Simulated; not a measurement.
Runs of the program on Bi2Te2Se. Symmetry: R-3m, No. 166, trigonal system. The conventional cell has a = 4.322 Å, b = 4.322 Å, c = 31.757 Å, α = 90.00°, β = 90.00°, γ = 120.00°. Around Bi (site symmetry 3m) lie 3 Te at 3.05 Å and 3 Se at 3.11 Å. Te (site symmetry 3m) has 3 Bi at 3.05 Å as nearest neighbours. Around Se (site symmetry -3m) lie 6 Bi at 3.11 Å. The cell is a database's computed one.

```csv
task,level,cell,smearing,gap on the mesh (eV),pressure (GPa),relaxed volume (Å³/atom),largest force (eV/Å)
single point,PBE,as given,gaussian 0.015 eV,0.47,0.9,-,0.14
single point,PBE,as given,gaussian 0.05 eV,0.47,0.9,-,0.14
single point,PBEsol,as given,gaussian 0.1 eV,(b),-1.5,-,0.05
relaxation of cell and atoms,BLYP+D4,relaxed,fermi-dirac 0.05 eV,0.12,0.0,(a),0.01
relaxation of cell and atoms,BLYP+D3(BJ),relaxed,fermi-dirac 0.05 eV,-,0.0,31.93,0.01
```

Alike in all rows: potentials or basis built-in PAW; no spin polarisation; k mesh 7 × 7 × 7; cutoff (eV) 420.

Q: Fill in the values left out.

A: (a) 32.61; (b) 0.41.

Caveats: odd divisions of the mesh miss points on the zone boundary, where band edges often lie, so the gap on the mesh can be too wide (some runs); spin-orbit coupling is left out, which as a rule narrows the gap of such compounds by several tenths of an eV (some runs); the PAW data sets come from PBE, with cores solved anew for the run's functional, which leaves a small shift of forces and pressure (some runs); the plane-wave basis is chosen anew once the cell has moved, so the energies of steps on either side of that aren't comparable (some runs); spin-orbit coupling is left out, which moves the levels of the heavy elements (some runs).

A k mesh can miss the band edges, and the runs leave out spin-orbit coupling on Bi, Se, Te.

Wall times with 5 atoms in the input: PBEsol single point, 27 s; PBE single point (2 runs), 28 s each; BLYP+D3(BJ) cell relaxation, 2.5 min; BLYP+D4 cell relaxation, 2.5 min. They ran on 2 threads of Intel Xeon at 2.5 GHz (Skylake/Cascade Lake). Launch command: `dft run input.yaml --threads 2 --pin off --max-ram 5632MiB --backend cpu --events-out ev --progress --plain --runs-dir out`. This isn't a like-for-like benchmark. The hosts were shared with other jobs. The program was a development build.
